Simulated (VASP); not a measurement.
The system is CuF2.

```
Cu F
1.0
     3.29142    0.00000    0.00000
     0.00000    4.52332    0.00000
    -2.69049    0.00000    4.57354
Cu F
2 4
Direct
  0.50000 0.50000 0.50000
  0.50000 0.00000 0.00000
  0.76243 0.20079 0.79311
  0.23757 0.70079 0.70689
  0.76243 0.29921 0.29311
  0.23757 0.79921 0.20689
```

The cell is a database's computed one.

| Property | Result |
| --- | --- |
| Program | VASP 6.6.1 |
| Task | relaxation of cell and atoms |
| Functional | PBEsol |
| Potentials or basis | VASP PAW PBE potentials, release 64 (Cu, F) |
| Cutoff | 600 eV |
| k mesh | 12 × 8 × 8 |
| Occupations | gaussian, width 0.1 eV |
| Spin | no spin polarisation |

At the start: pressure -0.3 GPa; volume 11.35 Å³/atom.

**Question.** How do energy, volume and symmetry change on relaxing?

**Answer.** Over 22 steps the energy falls by 4.4 meV/atom and the volume is 11.22 Å³/atom (-1.2 %); space group P2_1/c (No. 14, to 0.05 Å).

The path:
```tsv
step	energy change (eV)	largest force (eV/Å)	pressure (GPa)	volume (Å³)
1	0.0000	0.0891	-0.25	68.09
2	-0.0065	0.0625	0.02	67.91
3	-0.0162	0.0759	0.94	67.37
4	-0.0206	0.0576	-0.04	67.83
5	-0.0212	0.0492	-0.55	68.08
6	-0.0230	0.0292	-0.42	67.93
7	-0.0245	0.0274	-0.17	67.69
8	-0.0246	0.0340	-0.09	67.63
9	-0.0253	0.0276	0.10	67.51
10	-0.0256	0.0253	0.24	67.43
11	-0.0255	0.0300	0.52	67.26
12	-0.0257	0.0263	0.28	67.37
13	-0.0261	0.0156	-0.06	67.53
14	-0.0261	0.0148	-0.07	67.54
15	-0.0261	0.0129	-0.14	67.58
16	-0.0261	0.0142	-0.13	67.56
17	-0.0263	0.0100	-0.07	67.51
18	-0.0264	0.0074	0.01	67.42
19	-0.0264	0.0064	-0.04	67.41
20	-0.0266	0.0037	-0.11	67.40
21	-0.0266	0.0047	-0.04	67.33
22	-0.0266	0.0049	-0.02	67.30
```

Final structure:
```cif
data_structure
_symmetry_space_group_name_H-M 'P 1'
_symmetry_Int_Tables_number 1
_cell_length_a 3.1602
_cell_length_b 4.6313
_cell_length_c 5.4029
_cell_angle_alpha 90.000
_cell_angle_beta 121.665
_cell_angle_gamma 90.000
_cell_volume 67.30
loop_
_atom_site_label
_atom_site_type_symbol
_atom_site_fract_x
_atom_site_fract_y
_atom_site_fract_z
_atom_site_occupancy
Cu1 Cu 0.50000 0.50000 0.50000 1
Cu2 Cu 0.50000 0.00000 0.00000 1
F1 F 0.76037 0.20458 0.79310 1
F2 F 0.23963 0.70458 0.70690 1
F3 F 0.76037 0.29542 0.29310 1
F4 F 0.23963 0.79542 0.20690 1
```

Caveat: the PAW data sets were made with another functional, which shifts forces and pressure a little; the run has no spin polarisation.

The PBEsol cell relaxation behind this (6 atoms in its input) took 60 min on one MPI rank of Intel Xeon 6975P-C (Granite Rapids). Launch command: `mpirun -np 1 vasp_std > vasp.out`. The host was shared with other jobs, which can slow a run.
